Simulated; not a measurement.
Starting structure of a cell relaxation (symmetry kept):

```
CELL_PARAMETERS angstrom
4.19853 0.00000 0.00000
0.00000 4.19853 0.00000
0.00000 0.00000 4.19853
ATOMIC_POSITIONS crystal
Sr 0.00000 0.00000 0.00000
B 0.50000 0.50000 0.20316
B 0.50000 0.50000 0.79684
B 0.20316 0.50000 0.50000
B 0.79684 0.50000 0.50000
B 0.50000 0.20316 0.50000
B 0.50000 0.79684 0.50000
```

Computed with an electronic-structure code, DFT PBE, scalar-relativistic, plane waves, PAW.

Cutoff 420 eV; k points 8×8×8 on the computed 7-atom cell (Γ-centred); Gaussian smearing, width 0.01 eV; no spin polarisation.

Problem. What does it relax to?

Solution. The volume goes down by 0.01 Å³/atom to 10.56 Å³/atom, and the energy changes by under 0.1 meV/atom. Final structure:
```
Sr B
1.0
     4.19686    0.00000    0.00000
     0.00000    4.19686    0.00000
     0.00000    0.00000    4.19686
Sr B
1 6
Direct
  0.00000 0.00000 0.00000
  0.50000 0.50000 0.20314
  0.50000 0.50000 0.79686
  0.20314 0.50000 0.50000
  0.79686 0.50000 0.50000
  0.50000 0.20314 0.50000
  0.50000 0.79686 0.50000
```

Course of the relaxation (steps run on the plane waves of an earlier cell, and the basis is chosen afresh near the end, so energy and pressure can step there; trial steps that raised the energy were taken back; energies are free energies):

```
step largest force component (eV/Å) P (GPa) V (Å³/atom)
   1                           0.003    -0.18        10.57
   2                           0.005    -0.06        10.56
   3                           0.002     0.00        10.56
   4                           0.002    -0.01        10.56
```

Time and hardware: a run of the PBE cell relaxation behind this (7 atoms in its input) took 8.3 s of wall time on 2 threads of Arm Neoverse V1, with a peak memory of 0.36 GiB. Command: `dft run input.yaml --threads 2 --pin off --max-ram 5120MiB --backend cpu --events-out ev --progress --plain --runs-dir out`. The host was shared with other jobs. The program was a development build.
